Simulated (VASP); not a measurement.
The system is RbCl.

```
CELL_PARAMETERS angstrom
3.93597 0.00000 0.00000
0.00000 3.93597 0.00000
0.00000 0.00000 3.93597
ATOMIC_POSITIONS crystal
Rb 0.00000 0.00000 0.00000
Cl 0.50000 0.50000 0.50000
```

Measurements of this composition are mostly on another form, of space group No. 225.

Base run:

- Program: VASP 6.6.1
- Functional: revPBE
- Potentials or basis: VASP PAW PBE potentials, release 64 (Rb_sv, Cl)
- Cutoff: 520 eV
- k mesh: 7 × 7 × 7
- Occupations: fermi-dirac, width 0.05 eV
- Spin: no spin polarisation

Its results: band gap on the k mesh 5.25 eV, indirect (least direct gap 5.33 eV).

The run is repeated on the same cell with these changes: functional from revPBE to PW91. What comes out?

Band gap on the k mesh 5.00 eV, indirect (least direct gap 5.07 eV).

Wall times with 2 atoms in the input: PW91 band structure, 38 s; revPBE band structure, 39 s. They ran on one MPI rank of Intel Xeon 6975P-C (Granite Rapids). This isn't a like-for-like benchmark. The hosts were shared, so the times are rough.
